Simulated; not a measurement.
Input, command and steps of a relaxation.

```yaml
crystal:
  lattice:
    - [3.5102286935, 0.0, 0.0]
    - [0.0, 3.5102286935, 0.0]
    - [0.0, 0.0, 7.9500811767]
  atoms:
    - { symbol: Nb, position: [0.5, 0.0, 0.2546312671] }
    - { symbol: Nb, position: [0.0, 0.5, 0.7453687329] }
    - { symbol: Si, position: [0.0, 0.0, 0.0] }
    - { symbol: Si, position: [0.5, 0.5, 0.0] }
    - { symbol: As, position: [0.5, 0.0, 0.61092658] }
    - { symbol: As, position: [0.0, 0.5, 0.38907342] }
basis:
  ecutwfc: 420
kpoints:
  mp_grid: { grid: [10, 10, 6] }
hamiltonian:
  xc: pbesol
scf:
  occupations: { method: gaussian, width: 0.1 }
output:
  forces: true
  stress: true
  eigenvalues: true
relax:
  adjacent_minimum: "off"
  f_tol: 0.01
  max_steps: 30
  cell: { stress_tol: 0.1, fix: [volume] }
```

```bash
dft run input.yaml --threads 1 --pin off --max-ram 2560MiB --backend cpu --events-out ev --progress --plain --runs-dir out
```

The calculation used an electronic-structure code, DFT PBEsol, scalar-relativistic, plane waves, PAW.

The volume is held at 1.03 times that of the relaxed cell.

Of 4 frames 3 are shown, positions in Å and forces in eV/Å; the SCF threshold varies from step to step. Steps run on the plane waves of an earlier cell, with a Pulay correction in the pressure. The basis is chosen afresh for the last frame, the zero of the energies, and at times for earlier ones too; energy and pressure step there, also at an unchanged geometry. The mark taken_back stands on steps that the optimiser undid.

```xyz
6
Lattice="3.5102 0.0000 0.0000 0.0000 3.5102 0.0000 0.0000 0.0000 7.9501" Properties=species:S:1:pos:R:3:forces:R:3 pbc="T T T" step=1 free_energy_over_end_meV_per_atom=0.12 pressure_GPa=-4.68
Nb    1.7551    0.0000    2.0243    0.0000    0.0000   -0.0634
Nb    0.0000    1.7551    5.9257    0.0000    0.0000    0.0634
Si    0.0000    0.0000    0.0000    0.0000    0.0000    0.0000
Si    1.7551    1.7551    0.0000    0.0000    0.0000    0.0000
As    1.7551    0.0000    4.8569    0.0000    0.0000    0.0557
As    0.0000    1.7551    3.0932    0.0000    0.0000   -0.0557
6
Lattice="3.5126 0.0000 0.0000 0.0000 3.5126 0.0000 0.0000 0.0000 7.9394" Properties=species:S:1:pos:R:3:forces:R:3 pbc="T T T" step=2 free_energy_over_end_meV_per_atom=0.15 pressure_GPa=-4.50 taken_back
Nb    1.7563    0.0000    2.0139    0.0000    0.0000    0.0646
Nb    0.0000    1.7563    5.9255    0.0000    0.0000   -0.0646
Si    0.0000    0.0000    0.0000    0.0000    0.0000    0.0000
Si    1.7563    1.7563    0.0000    0.0000    0.0000    0.0000
As    1.7563    0.0000    4.8672    0.0000    0.0000   -0.0604
As    0.0000    1.7563    3.0722    0.0000    0.0000    0.0604
6
Lattice="3.5109 0.0000 0.0000 0.0000 3.5109 0.0000 0.0000 0.0000 7.9469" Properties=species:S:1:pos:R:3:forces:R:3 pbc="T T T" step=4 free_energy_over_end_meV_per_atom=0.00 pressure_GPa=-4.60
Nb    1.7555    0.0000    2.0195    0.0000    0.0000    0.0017
Nb    0.0000    1.7555    5.9274    0.0000    0.0000   -0.0017
Si    0.0000    0.0000    0.0000    0.0000    0.0000    0.0000
Si    1.7555    1.7555    0.0000    0.0000    0.0000    0.0000
As    1.7555    0.0000    4.8629    0.0000    0.0000   -0.0010
As    0.0000    1.7555    3.0840    0.0000    0.0000    0.0010
```

The run took 64 s on 1 thread of Arm Neoverse V2, with other jobs on the host, peak memory 0.53 GiB.